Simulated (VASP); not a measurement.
Runs of VASP 6.6.1 on LiO2. Symmetry: Fm-3m, No. 225, cubic system. Conventional cell: a = 4.552 Å, b = 4.552 Å, c = 4.552 Å, α = 90.00°, β = 90.00°, γ = 90.00°. Li (site symmetry m-3m) has 8 O at 1.97 Å as nearest neighbours. O (site symmetry -43m) has 4 Li at 1.97 Å as nearest neighbours. 

```csv
task,cell,k mesh,cutoff (eV),gap on the mesh (eV),pressure (GPa),relaxed volume (Å³/atom)
single point,"Fm-3m, 7.86 Å³/atom",16 × 16 × 16,520,none,-,-
single point,"Fm-3m, 7.87 Å³/atom",8 × 8 × 8,520,none,-,-
relaxation of cell and atoms,relaxed,16 × 16 × 16,600,none,0.0,(a)
relaxation of cell and atoms,relaxed,8 × 8 × 8,600,none,-0.2,7.86
```

Alike in all rows: level PBEsol; potentials or basis VASP PAW PBE potentials, release 64 (Li_sv, O); no spin polarisation; smearing gaussian 0.1 eV.

Question: Fill in the values left out.

Answer: (a) 7.85.

Caveats: the cutoff is under 1.25 times the usual one of these potentials, so pressure, stress and relaxed cells hold a basis-set (Pulay) error; the PAW data sets were made with another functional, which shifts forces and pressure a little; an odd number of electrons without spin polarisation forces a metal; a magnetic or distorted state may lie lower.

A gap of «none» marks a metal or a gap under the smearing width.

Wall time of the runs with 3 atoms in the input: PBEsol single point (2 runs), 8.3 to 16 s each; PBEsol cell relaxation (2 runs), 31 to 52 s each. They ran on one MPI rank of Intel Xeon Platinum 8559C (Emerald Rapids). Launch command: `mpirun -np 1 vasp_std > vasp.out`. Each time covers all that its run computed. The hosts were shared, so the times are rough.
